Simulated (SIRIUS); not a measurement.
# ZrC (Fm-3m) in SIRIUS: equation of state, part 2 of 2

SIRIUS 7.10.0. The steps go on from the part before.

**3. Single point, PBEsol, 12.70 Å³/atom (volume scaled by 0.96)**

Input file sirius.json:

```json
{
  "control": {
    "processing_unit": "cpu",
    "verbosity": 2,
    "num_bands_to_print": 15,
    "print_forces": true,
    "print_stress": true
  },
  "parameters": {
    "electronic_structure_method": "pseudopotential",
    "xc_functionals": ["XC_GGA_X_PBE_SOL", "XC_GGA_C_PBE_SOL"],
    "gk_cutoff": 9.1,
    "pw_cutoff": 18.2,
    "ngridk": [10, 10, 10],
    "shiftk": [0, 0, 0],
    "smearing": "fermi_dirac",
    "smearing_width": 0.0018374661,
    "num_bands": 15,
    "num_mag_dims": 0,
    "num_dft_iter": 100,
    "energy_tol": 1e-08,
    "density_tol": 1e-06
  },
  "iterative_solver": {
    "type": "davidson",
    "min_tolerance": 1e-09,
    "tolerance_scale": [0.1, 0.25]
  },
  "mixer": {
    "type": "anderson",
    "beta": 0.7,
    "max_history": 8
  },
  "settings": {
    "tol_ne": 1e-10,
    "pseudo_grid_cutoff": 6.5
  },
  "unit_cell": {
    "lattice_vectors": [
      [0.0, 4.408800254869, 4.408800254869],
      [4.408800254869, 0.0, 4.408800254869],
      [4.408800254869, 4.408800254869, 0.0]
    ],
    "atom_coordinate_units": "lattice",
    "atom_types": ["Zr", "C"],
    "atom_files": {
      "Zr": "Zr.json",
      "C": "C.json"
    },
    "atoms": {
      "Zr": [
        [0.5, 0.5, 0.5]
      ],
      "C": [
        [0.0, 0.0, 0.0]
      ]
    }
  }
}
```

Potentials or basis: PseudoDojo 0.4.1 PBEsol standard (scalar relativistic).

Launch:

```bash
$ upf_to_json Zr.upf
$ upf_to_json C.upf
$ OMP_NUM_THREADS=1 sirius.scf --input=sirius.json --output=out.json --task=0
```

The log of the run:

```text
[info] SIRIUS version : 7.10.0
[info] number of MPI ranks           : 1
[info] MPI grid                      : 1 1
[info] maximum number of OMP threads : 1
[fft] FFT context for density and potential
[fft] =====================================
[fft]   comm size                             : 1
[fft]   plane wave cutoff                     : 18.2
[fft]   grid size                             : 40 40 40   total : 64000
[fft]   grid limits                           : -19 20   -19 20   -19 20
[fft]   number of G-vectors within the cutoff : 8739
[fft]   local number of G-vectors             : 8739
[fft]   number of G-shells                    : 499
[fft] FFT context for coarse grid
[fft] =====================================
[fft]   comm size                             : 1
[fft]   plane wave cutoff                     : 18.2
[fft]   grid size                             : 40 40 40   total : 64000
[fft]   grid limits                           : -19 20   -19 20   -19 20
[fft]   number of G-vectors within the cutoff : 8739
[fft]   local number of G-vectors             : 8739
[fft]   number of G-shells                    : 499
[unit cell] lattice vectors
[unit cell]   a1 :       0.0000000000      4.4088002549      4.4088002549
[unit cell]   a2 :       4.4088002549      0.0000000000      4.4088002549
[unit cell]   a3 :       4.4088002549      4.4088002549      0.0000000000
[unit cell] reciprocal lattice vectors
[unit cell]   b1 :      -0.7125731428      0.7125731428      0.7125731428
[unit cell]   b2 :       0.7125731428     -0.7125731428      0.7125731428
[unit cell]   b3 :       0.7125731428      0.7125731428     -0.7125731428
[unit cell] unit cell volume :       171.39228350 [a.u.^3]
[unit cell] 1/sqrt(omega)    :         0.07638435
[unit cell] MT volume        :         0.00000000 ( 0.00%)
[... 369 lines left out ...]
[find] smearing (-TS)                 :      -0.00009204
[find] SCF correction                 :       0.00000552
[find] Total energy                   :     -56.67015974 (Ha),    -113.34031948 (Ry)
[find] Free energy (E-TS)             :     -56.67025179 (Ha),    -113.34050357 (Ry)
[find] band gap (eV)                  :       0.00000000
[find] Efermi                         :       0.56036266
[ground_state] === stress tensor components [kbar] ===
[ground_state] === stress_kin ===
[ground_state] -21053.116060    0.000000    0.000000
[ground_state]     0.000000-21053.116060   -0.000000
[ground_state]     0.000000   -0.000000-21053.116060
[ground_state] === stress_har ===
[ground_state] -3522.291129    0.000000    0.000000
[ground_state]     0.000000-3522.291129   -0.000000
[ground_state]     0.000000   -0.000000-3522.291129
[ground_state] === stress_ewald ===
[ground_state] 27196.206655   -0.000000   -0.000000
[ground_state]    -0.00000027196.206655    0.000000
[ground_state]    -0.000000    0.00000027196.206655
[ground_state] === stress_vloc ===
[ground_state]  4253.466143   -0.000000    0.000000
[ground_state]    -0.000000 4253.466143    0.000000
[ground_state]     0.000000    0.000000 4253.466143
[ground_state] === stress_xc ===
[ground_state] -2424.221618    0.000000   -0.000000
[ground_state]     0.000000-2424.221618   -0.000000
[ground_state]    -0.000000   -0.000000-2424.221618
[ground_state] === stress_core ===
[ground_state]  7919.107822   -0.000000   -0.000000
[ground_state]    -0.000000 7919.107822    0.000000
[ground_state]    -0.000000    0.000000 7919.107822
[ground_state] === stress_nonloc ===
[ground_state] -12375.896315    0.000000    0.000000
[ground_state]     0.000000-12375.896315   -0.000000
[ground_state]     0.000000   -0.000000-12375.896315
[ground_state] === stress_us_nl ===
[ground_state] -12375.896315    0.000000    0.000000
[ground_state]     0.000000-12375.896315   -0.000000
[ground_state]     0.000000   -0.000000-12375.896315
[ground_state] === stress_total ===
[ground_state]    -6.744502   -0.000000    0.000000
[ground_state]    -0.000000   -6.744502   -0.000000
[ground_state]     0.000000   -0.000000   -6.744502
[ground_state] ==== total Forces in Ha/bohr =====
[ground_state] atom:    0, force:       0.0000000      0.0000000      0.0000000
[... 14 lines left out ...]
[ground_state] atom:    0, force:       0.0000000      0.0000000      0.0000000
[ground_state] atom:    1, force:       0.0000000      0.0000000      0.0000000
[~DFT_ground_state] local op. applied: 20005
[~DFT_ground_state] evp. work count: 5521.8
[~DFT_ground_state] number of iterative solver steps: 1591
```

What came out:

* Free energy: -1542.0761 eV
* Pressure: 0.7 GPa
* Band gap on the k mesh: none (metal or under the smearing width)

**4. Single point, PBEsol, 12.96 Å³/atom (volume scaled by 0.98)**

Edit sirius.json of step 3 so:

```diff
@@ -39,5 +39,5 @@
     "lattice_vectors": [
-      [0.0, 4.408800254869, 4.408800254869],
-      [4.408800254869, 0.0, 4.408800254869],
-      [4.408800254869, 4.408800254869, 0.0]
+      [0.0, 4.439206734718, 4.439206734718],
+      [4.439206734718, 0.0, 4.439206734718],
+      [4.439206734718, 4.439206734718, 0.0]
     ],
```

Launch:

```bash
$ upf_to_json Zr.upf
$ upf_to_json C.upf
$ OMP_NUM_THREADS=1 sirius.scf --input=sirius.json --output=out.json --task=0
```

Results (log left out):

- Free energy: -1542.0706 eV
- Pressure: -4.0 GPa
- Band gap on the k mesh: none (metal or under the smearing width)

**5. Single point, PBEsol, 13.49 Å³/atom (volume scaled by 1.02)**

Edit sirius.json of step 4 so:

```diff
@@ -39,5 +39,5 @@
     "lattice_vectors": [
-      [0.0, 4.439206734718, 4.439206734718],
-      [4.439206734718, 0.0, 4.439206734718],
-      [4.439206734718, 4.439206734718, 0.0]
+      [0.0, 4.498800513419, 4.498800513419],
+      [4.498800513419, 0.0, 4.498800513419],
+      [4.498800513419, 4.498800513419, 0.0]
     ],
```

Launch:

```bash
$ upf_to_json Zr.upf
$ upf_to_json C.upf
$ OMP_NUM_THREADS=1 sirius.scf --input=sirius.json --output=out.json --task=0
```

It converged, with:

```
Free energy            : -1542.0167 eV
Pressure               : -12.1 GPa
Band gap on the k mesh : none (metal or under the smearing width)
```

**6. Single point, PBEsol, 13.76 Å³/atom (volume scaled by 1.04)**

Edit sirius.json of step 5 so:

```diff
@@ -39,5 +39,5 @@
     "lattice_vectors": [
-      [0.0, 4.498800513419, 4.498800513419],
-      [4.498800513419, 0.0, 4.498800513419],
-      [4.498800513419, 4.498800513419, 0.0]
+      [0.0, 4.528014322293, 4.528014322293],
+      [4.528014322293, 0.0, 4.528014322293],
+      [4.528014322293, 4.528014322293, 0.0]
     ],
```

Potentials or basis: PseudoDojo 0.4.1 PBEsol standard (scalar relativistic).

Launch:

```bash
$ upf_to_json Zr.upf
$ upf_to_json C.upf
$ OMP_NUM_THREADS=1 sirius.scf --input=sirius.json --output=out.json --task=0
```

It converged, with:

| Property | Result |
| --- | --- |
| Free energy | -1541.9710 eV |
| Pressure | -15.6 GPa |
| Band gap on the k mesh | none (metal or under the smearing width) |

**7. Single point, PBEsol, 14.02 Å³/atom (volume scaled by 1.06)**

Edit sirius.json of step 6 so:

```diff
@@ -39,5 +39,5 @@
     "lattice_vectors": [
-      [0.0, 4.528014322293, 4.528014322293],
-      [4.528014322293, 0.0, 4.528014322293],
-      [4.528014322293, 4.528014322293, 0.0]
+      [0.0, 4.556855955466, 4.556855955466],
+      [4.556855955466, 0.0, 4.556855955466],
+      [4.556855955466, 4.556855955466, 0.0]
     ],
```

Launch:

```bash
$ upf_to_json Zr.upf
$ upf_to_json C.upf
$ OMP_NUM_THREADS=1 sirius.scf --input=sirius.json --output=out.json --task=0
```

Results (log left out):

```
Free energy            : -1541.9146 eV
Pressure               : -18.7 GPa
Band gap on the k mesh : none (metal or under the smearing width)
```

**8. Equation of state, PBEsol**

This step only gathers the single runs of the series.

What came out:

| Property | Result |
| --- | --- |
| Equilibrium volume | 12.74 Å³/atom |
| Bulk modulus | 236 GPa |
| Pressure derivative of the bulk modulus | 4.1 |

Energy against volume, from the lowest point:
```
volume (Å³/atom)  energy (meV/atom)
          12.434               5.45
          12.699               0.00
          12.963               2.76
          13.228              12.91
          13.493              29.73
          13.757              52.54
          14.022              80.75
```
